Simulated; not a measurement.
# LaAs: the change of pressure with volume scale

All results are calculated. Periodic Kohn-Sham DFT of a crystal at fixed atoms, scaled to volume_scale times the given cell; pressure positive in compression, energy less spherical unpolarised free atoms, largest_vzz the field gradient of largest size among the nuclei.

The cell before it is scaled or strained (space group Fm-3m, No. 225):
```
LaAs
1.0
      0.0000     3.0625     3.0625
      3.0625     0.0000     3.0625
      3.0625     3.0625     0.0000
La As
1 1
Direct
  0.00000 0.00000 0.00000
  0.50000 0.50000 0.50000
```

Settings of every row: method frozen-core PAW; functional PBE; relativity scalar; k mesh 12x12x12; filling fermi-dirac; smearing width 0.03 eV; wave cutoff 420 eV; paw set soft_2.

Atom start moment: 0 on all atoms.

Limits: no spin-orbit coupling on heavy atoms.

| row | volume scale | V (Å³/atom) | pressure (GPa) |
| --- | --- | --- | --- |
| 1 | 0.96 | 27.574 | 5.657 |
| 2 | 0.98 | 28.148 | 3.923 |
| 3 | 1 | 28.723 | 2.353 |
| 4 | 1.02 | 29.297 | ? |
| 5 | 1.04 | 29.872 | -0.35 |

Question: what pressure should row 4 give?

Worked fit of pressure. Take u = (V_r/V)^(2/3) − 1 with V_r = 28.435 Å³ an atom, which is twice the finite (Eulerian) strain; such expansions in the strain, on which the Birch-Murnaghan equation of state is built, carry the rest volume and the bulk modulus. The shown rows have u = 0.02071, 0.00679, -0.0067, -0.03233. Least squares give pressure = 3.1199 + 116.56 × u + 285.74 × u² GPa; a straight line predicts inner rows, each left out in turn, worse (root mean square 0.13 against 0.0031 GPa). The rows lie off it by 0.001, -0.002, 0.001, 0.000. The pressure vanishes at u = -0.0288, or V = 29.71 Å³ an atom, and there the bulk modulus at fixed shape and fractions is B = −V dP/dV = (2/3)(1 + u) dP/du = 64.8 GPa. The withheld row has u = -0.01971, so the fit gives 3.1199 + 116.56 × (-0.01971) + 285.74 × (-0.01971)² = 0.934 GPa.

The calculation gave 0.933 GPa. The fit lies 0.001 GPa (0.017 % of the column's range) above it, one unit of the last digit.

Cost: 5 timed runs behind this (inputs of 2 atoms) needed 4.5 to 14 s of wall time each (median 4.6 s), on one thread (processor not recorded). The program was a development build.
